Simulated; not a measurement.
Input and command of a calculation (plane waves; scalar-relativistic PAW potentials unless the input names others):

```yaml
crystal:
  lattice:
    - [4.8002881848, 0.0, 0.0]
    - [0.0, 4.8002881848, 0.0]
    - [0.0, 0.0, 4.8002881848]
  atoms:
    - { symbol: Zr, position: [0.2496835888, 0.2496835888, 0.7502946081] }
    - { symbol: Zr, position: [0.7502946081, 0.2496835888, 0.2496835888] }
    - { symbol: Zr, position: [0.2496835888, 0.7502946081, 0.2496835888] }
    - { symbol: Zr, position: [0.7490725696, 0.7490725696, 0.7490725696] }
    - { symbol: O, position: [0.0036082226, 0.0036082226, 0.0036082226] }
    - { symbol: O, position: [0.5036082226, 0.5036082226, 0.5036082226] }
basis:
  ecutwfc: 420
  ecutrho_ratio: 1
kpoints:
  mp_grid: { grid: [10, 10, 10] }
hamiltonian:
  xc: pbesol
scf:
  occupations: { method: gaussian, width: 0.15 }
  max_iter: 60
output:
  forces: true
  eigenvalues: true
  stress: true
```

```bash
dft run input.yaml --threads 2 --pin off --max-ram 5120MiB --backend cpu --events-out ev --progress --plain --runs-dir out
```

Abridged log:
```
Basis set: ecut = 420 eV, 2109 PW (Γ), exchange–correlation on 60×60×60 points (8 copies of the dense FFT grid, shifted against one another)
Bands: 36, of which v1, the nominal top of the filled ones, is band 30 counted from 1 (29 counted from 0)
Symmetry: 6 space group operations
k-points: 116 of 1000 (time reversal used)
SCF iter   1: F=—  HF=-17641.685293 eV  |F-HF|=—  |Δ(HF+E_count)|=         —  Δρ=3.98e-3  dr2=1.20e-2  ethr=1.77e-3  ⟨swp⟩=4.2  Hψ=15880  notcnv=0
SCF iter   2: F=—  HF=-17641.685192 eV  |F-HF|=—  |Δ(HF+E_count)|=   1.00e-4  Δρ=2.38e-3  dr2=5.11e-3  ethr=2.00e-5  ⟨swp⟩=2.0  Hψ=5742  notcnv=0
SCF iter   3: F=—  HF=-17641.686270 eV  |F-HF|=—  |Δ(HF+E_count)|=   1.08e-3  Δρ=5.82e-4  dr2=2.46e-4  ethr=8.52e-6  ⟨swp⟩=2.5  Hψ=6873  notcnv=0
SCF iter   4: F=—  HF=-17641.686238 eV  |F-HF|=—  |Δ(HF+E_count)|=   3.18e-5  Δρ=2.60e-4  dr2=6.11e-5  ethr=4.10e-7  ⟨swp⟩=2.0  Hψ=6739  notcnv=0
SCF iter   5: F=—  HF=-17641.686157 eV  |F-HF|=—  |Δ(HF+E_count)|=   8.13e-5  Δρ=7.20e-5  dr2=2.41e-6  ethr=1.02e-7  ⟨swp⟩=2.1  Hψ=5983  notcnv=0
SCF iter   6: F=-17641.686158 eV  HF=-17641.686158 eV  |F-HF|=2.19e-8  |Δ(HF+E_count)|=   1.52e-6  Δρ=1.05e-5  dr2=7.98e-8  ethr=1.67e-10  ⟨swp⟩=4.0  Hψ=19502  notcnv=0
SCF 1 converged in 6 iterations: F = -17641.686158 eV  dr2 = 7.98e-8
SCF converged after 6 iterations
Free energy (F): -17641.686158 eV
Harris-Foulkes:  -17641.686158 eV  (|F-HF|=2.19e-8)
Internal energy: -17641.580145 eV  (E = F + TS)
E sigma→0 (E₀):  -17641.633152 eV
Entropy (-TS):   -0.106013 eV (-17.669 meV/atom)
Fermi energy:    12.968181 eV
--- Forces (eV/Å), atoms counted from 1 ---
  atom   1  Zr     0.08078588     0.08078588    -0.06519164
  atom   2  Zr    -0.06519164     0.08078588     0.08078588
  atom   3  Zr     0.08078588    -0.06519164     0.08078588
  atom   4  Zr     0.22911707     0.22911707     0.22911707
  atom   5  O     -0.14595348    -0.14595348    -0.14595348
  atom   6  O     -0.17947195    -0.17947195    -0.17947195
--- Stress (GPa, compression-positive) ---
        2.155899       0.031826       0.031826
        0.031826       2.155899       0.031826
        0.031826       0.031826       2.155899
  P = ⅓ Tr σ = 2.1559 GPa (21.559 kbar)
```

Question: What is wrong with this input?

Answer: The fault is a density cutoff too low for products of the waves, which reach up to 4 times the waves' cutoff (basis.ecutrho_ratio: not typed → 1, the first being the value of the sound run). Setting it back cures it. The log, from which this was withheld above, says: «Warning: basis.ecutrho_ratio = 1 (ecutrho = 420 eV) is below the records' recommended 1680 eV» «settings of this run that can trade accuracy for cost: basis.ecutrho_ratio < 4. Do not mix this run's numbers with those of runs without the same settings; the input reference describes each key» The run converged all the same, with an energy at zero smearing 118 meV/atom below the reference's, pressure 2.16 GPa, largest force 0.397 eV/Å, no gap on the mesh, so convergence alone doesn't show that an input is right. A reference run from the same start on usual settings converged with pressure 0.07 GPa, largest force 0.398 eV/Å, no gap on the mesh.

It took 12 s on 2 threads of Intel(R) Xeon(R) Platinum 8488C (Sapphire Rapids), on a shared host, peak memory 0.63 GiB.